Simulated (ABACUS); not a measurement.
# In2Te3 (Imm2) in ABACUS: single point with PBEsol

Aim: the single point of In2Te3 with PBEsol.

Program: ABACUS 3.10.1. These are calculated values, not measurements. Logs are shortened: lines on timing, memory, paths and dates and some standing lists are left out, and cuts for length are marked.

## 1. The crystal as given

The structure is orthorhombic, space group Imm2 (No. 44). Conventional cell: a = 4.474 Å, b = 13.414 Å, c = 6.449 Å, α = 90.00°, β = 90.00°, γ = 90.00°. Te (site symmetry m) has 3 In at 2.86 to 2.89 Å as nearest neighbours. Te (site symmetry mm2) is surrounded by 2 In at 2.76 Å. In (site symmetry m) is surrounded by 4 Te at 2.76 to 2.89 Å.

The cell is a database's computed one.

## 2. Single point, PBEsol

Input file INPUT:

```
INPUT_PARAMETERS
suffix              In2Te3
calculation         scf
basis_type          pw
pseudo_dir          ./
symmetry            1
dft_functional      pbesol
ecutwfc             83
pseudo_rcut         7
nspin               1
nbands              51
ks_solver           dav
smearing_method     fd
smearing_sigma      0.00367493
scf_thr             1e-08
scf_nmax            100
mixing_type         broyden
mixing_beta         0.7
cal_force           1
cal_stress          1
out_chg             1
out_pot             2
out_elf             1
```

Input file STRU:

```
ATOMIC_SPECIES
Te 127.6000 Te.upf
In 114.8180 In.upf

LATTICE_CONSTANT
1.8897261246

LATTICE_VECTORS
-2.2370915000 6.7067840950 3.2243583125
2.2370915000 -6.7067840950 3.2243583125
2.2370915000 6.7067840950 -3.2243583125

ATOMIC_POSITIONS
Direct

Te
0.0
3
0.3709840000 0.0234335000 0.3475505000 1 1 1
0.9731835000 0.9731835000 0.0000000000 1 1 1
0.6758830000 0.0234335000 0.6524495000 1 1 1

In
0.0
2
0.0787470000 0.2400540000 0.8386930000 1 1 1
0.4013610000 0.2400540000 0.1613070000 1 1 1
```

Input file KPT:

```
K_POINTS
0
Gamma
6 6 6 0 0 0
```

Potentials or basis: unnamed-code NC PBE, plane waves.

Started as:

```sh
$ OMP_NUM_THREADS=1 mpirun -np 4 abacus > log
```

running log:

```text
[... set-up lines left out ...]
 PW ALGORITHM --------------- ION=   1  ELEC=   1--------------------------------

 Notice: Threshold on eigenvalues was too large.
 hsover_error=0.74 > DRHO=0.156255
 Origin diag ethr = 0.01
 New diag ethr = 0.000211155

 Density error is 0.159606113209
                          Error Threshold = 0.000211155162343
----------------------------------------------------------
     Energy           Rydberg                 eV
----------------------------------------------------------
 E_KohnSham     -917.0485395109      -12477.0854799260
 E_Harris       -918.7804863148      -12500.6498250919
 E_Fermi        0.4448264017         6.0521736839
----------------------------------------------------------

 PW ALGORITHM --------------- ION=   1  ELEC=   2--------------------------------

 Density error is 0.0175186637696
                          Error Threshold = 0.000215683936769
----------------------------------------------------------
     Energy           Rydberg                 eV
----------------------------------------------------------
 E_KohnSham     -917.0846688758      -12477.5770451535
 E_Harris       -917.2295823752      -12479.5486944635
 E_Fermi        0.4764486940         6.4824170437
----------------------------------------------------------

 PW ALGORITHM --------------- ION=   1  ELEC=   3--------------------------------

 Density error is 0.00139438827255
                          Error Threshold = 2.3673869959e-05
----------------------------------------------------------
     Energy           Rydberg                 eV
----------------------------------------------------------
 E_KohnSham     -917.0882813702      -12477.6261956614
 E_Harris       -917.0409843968      -12476.9826873253
 E_Fermi        0.4676220533         6.3623244347
----------------------------------------------------------

 PW ALGORITHM --------------- ION=   1  ELEC=   4--------------------------------

 Density error is 8.90253466061e-05
                          Error Threshold = 1.88430847642e-06
----------------------------------------------------------
     Energy           Rydberg                 eV
----------------------------------------------------------
 E_KohnSham     -917.0885567848      -12477.6299428703
 E_Harris       -917.0584787052      -12477.2207096027
 E_Fermi        0.4722586730         6.4254088826
----------------------------------------------------------

 PW ALGORITHM --------------- ION=   1  ELEC=   5--------------------------------

 Density error is 1.69805755916e-05
                          Error Threshold = 1.20304522441e-07
----------------------------------------------------------
     Energy           Rydberg                 eV
----------------------------------------------------------
 E_KohnSham     -917.0885965692      -12477.6304841639
 E_Harris       -917.0768272369      -12477.4703541835
 E_Fermi        0.4716356958         6.4169328438
----------------------------------------------------------

 PW ALGORITHM --------------- ION=   1  ELEC=   6--------------------------------

 Density error is 2.18980976352e-06
                          Error Threshold = 2.29467237725e-08
----------------------------------------------------------
     Energy           Rydberg                 eV
----------------------------------------------------------
 E_KohnSham     -917.0886004640      -12477.6305371564
 E_Harris       -917.0873607429      -12477.6136698856
 E_Fermi        0.4719293638         6.4209284017
----------------------------------------------------------

 PW ALGORITHM --------------- ION=   1  ELEC=   7--------------------------------

 Density error is 5.26779127174e-07
                          Error Threshold = 2.95920238313e-09
----------------------------------------------------------
     Energy           Rydberg                 eV
----------------------------------------------------------
 E_KohnSham     -917.0886010317      -12477.6305448793
 E_Harris       -917.0894617417      -12477.6422554397
 E_Fermi        0.4719325151         6.4209712764
----------------------------------------------------------

 PW ALGORITHM --------------- ION=   1  ELEC=   8--------------------------------

 Density error is 8.21103675143e-08
                          Error Threshold = 7.1186368537e-10
----------------------------------------------------------
     Energy           Rydberg                 eV
----------------------------------------------------------
 E_KohnSham     -917.0886011112      -12477.6305459612
 E_Harris       -917.0879698937      -12477.6219578061
 E_Fermi        0.4719498514         6.4212071492
----------------------------------------------------------

 PW ALGORITHM --------------- ION=   1  ELEC=   9--------------------------------

 Density error is 3.80553714284e-08
                          Error Threshold = 1.109599561e-10
----------------------------------------------------------
     Energy           Rydberg                 eV
----------------------------------------------------------
 E_KohnSham     -917.0886011746      -12477.6305468238
 E_Harris       -917.0882852819      -12477.6262488829
 E_Fermi        0.4719630629         6.4213869013
----------------------------------------------------------

 PW ALGORITHM --------------- ION=   1  ELEC=  10--------------------------------

 Density error is 3.78156444568e-09
                          Error Threshold = 5.1426177606e-11
----------------------------------------------------------
     Energy           Rydberg                 eV
----------------------------------------------------------
 E_KohnSham     -917.0886011790      -12477.6305468844
 E_KS(sigma->0) -917.0885420137      -12477.6297418993
 E_Harris       -917.0882172865      -12477.6253237582
 E_band         -76.5047098901       -1040.8999783419
 E_one_elec     -477.9024019252      -6502.1957540683
 E_Hartree      270.8034250597       3684.4696187280
 E_xc           -242.1701319058      -3294.8936793303
 E_Ewald        -467.8193740772      -6365.0091222437
 E_entropy(-TS) -0.0001183306        -0.0016099702
 E_descf        0.0000000000         0.0000000000
 E_exx          0.0000000000         0.0000000000
 E_Fermi        0.4719687179         6.4214638417
----------------------------------------------------------

 charge density convergence is achieved
 final etot is -12477.630547 eV
 EFERMI = 6.4214638417 eV
The vacuum level is 7.0660935387 eV

 STATE ENERGY(eV) AND OCCUPATIONS    NSPIN == 1
 1/46 kpoint (Cartesian) = 0.0000 0.0000 0.0000 (4192 pws)
       1       -30.4287     0.00925926
       2       -30.4286     0.00925926
       3       -30.4284     0.00925926
       4       -30.4283     0.00925926
       5       -30.3692     0.00925926
       6       -30.3684     0.00925926
[... 43 lines left out ...]
      50        13.8406    3.35110e-67
      51        14.0828    2.63781e-69

 2/46 kpoint (Cartesian) = 0.0000 0.012425 -0.025845 (4176 pws)
       1       -30.4287      0.0370370
       2       -30.4286      0.0370370
       3       -30.4284      0.0370370
       4       -30.4283      0.0370370
       5       -30.3692      0.0370370
       6       -30.3684      0.0370370
[... 43 lines left out ...]
      50        13.7761    4.86566e-66
      51        13.8161    2.18634e-66

 3/46 kpoint (Cartesian) = 0.0000 0.024850 -0.051690 (4166 pws)
       1       -30.4287      0.0370370
       2       -30.4285      0.0370370
       3       -30.4284      0.0370370
       4       -30.4283      0.0370370
       5       -30.3692      0.0370370
       6       -30.3683      0.0370370
[... 43 lines left out ...]
      50        13.6535    5.64583e-65
      51        14.2842    1.87751e-70

 4/46 kpoint (Cartesian) = 0.22350 0.037276 0.077535 (4183 pws)
       1       -30.4287      0.0185185
       2       -30.4285      0.0185185
       3       -30.4284      0.0185185
       4       -30.4283      0.0185185
       5       -30.3692      0.0185185
       6       -30.3683      0.0185185
[... 43 lines left out ...]
      50        13.5672    1.58702e-64
      51        14.4927    1.45070e-72

 5/46 kpoint (Cartesian) = 0.037251 0.0000 -0.025845 (4190 pws)
       1       -30.4285      0.0370370
       2       -30.4284      0.0370370
       3       -30.4284      0.0370370
       4       -30.4283      0.0370370
       5       -30.3692      0.0370370
       6       -30.3683      0.0370370
[... 43 lines left out ...]
      50        13.8513    1.08186e-66
      51        13.9275    2.35400e-67

 6/46 kpoint (Cartesian) = 0.037251 0.012425 -0.051690 (4184 pws)
       1       -30.4286      0.0740741
       2       -30.4284      0.0740741
       3       -30.4284      0.0740741
       4       -30.4283      0.0740741
       5       -30.3692      0.0740741
       6       -30.3683      0.0740741
[... 43 lines left out ...]
      50        13.6369    1.57479e-64
      51        14.0635    3.10131e-68

[... levels at 40 further k points ...]

------------------------------------------------------------------------------------------
 TOTAL-FORCE (eV/Angstrom)
------------------------------------------------------------------------------------------
                       Te1         0.0000000000        -0.0612074489        -0.0350005199
                       Te2         0.0000000000         0.0000000000         0.0741311204
                       Te3         0.0000000000         0.0612074489        -0.0350005199
                       In1         0.0000000000         0.0224867949        -0.0020650403
                       In2         0.0000000000        -0.0224867949        -0.0020650403
------------------------------------------------------------------------------------------

----------------------------------------------------------------
 TOTAL-STRESS (KBAR)
----------------------------------------------------------------
       -17.2116542027         0.0000000000        -0.0000000000
         0.0000000000       -17.6640762913        -0.0000000000
        -0.0000000000         0.0000000000       -17.7950131163
----------------------------------------------------------------
 TOTAL-PRESSURE: -17.556915 KBAR

 --------------------------------------------
 !FINAL_ETOT_IS -12477.6305468844166171 eV
 --------------------------------------------
```

Wall time 7.2 min (4 MPI ranks of Intel Xeon 6975P-C (Granite Rapids), shared host); peak memory 1.3 GiB.

What came out:

| Quantity | Value |
| --- | --- |
| Free energy | -12477.6305 eV |
| Pressure | -1.8 GPa |
| Largest force | 0.074 eV/Å |
| Band gap on the k mesh | none (metal or under the smearing width) |

Forces in eV/Å, atoms in the order of the input:
```
Te   0.000 -0.061 -0.035
Te   0.000  0.000  0.074
Te   0.000  0.061 -0.035
In   0.000  0.022 -0.002
In   0.000 -0.022 -0.002
```

Caveat: the potentials were made for another functional, which shifts forces and pressure.
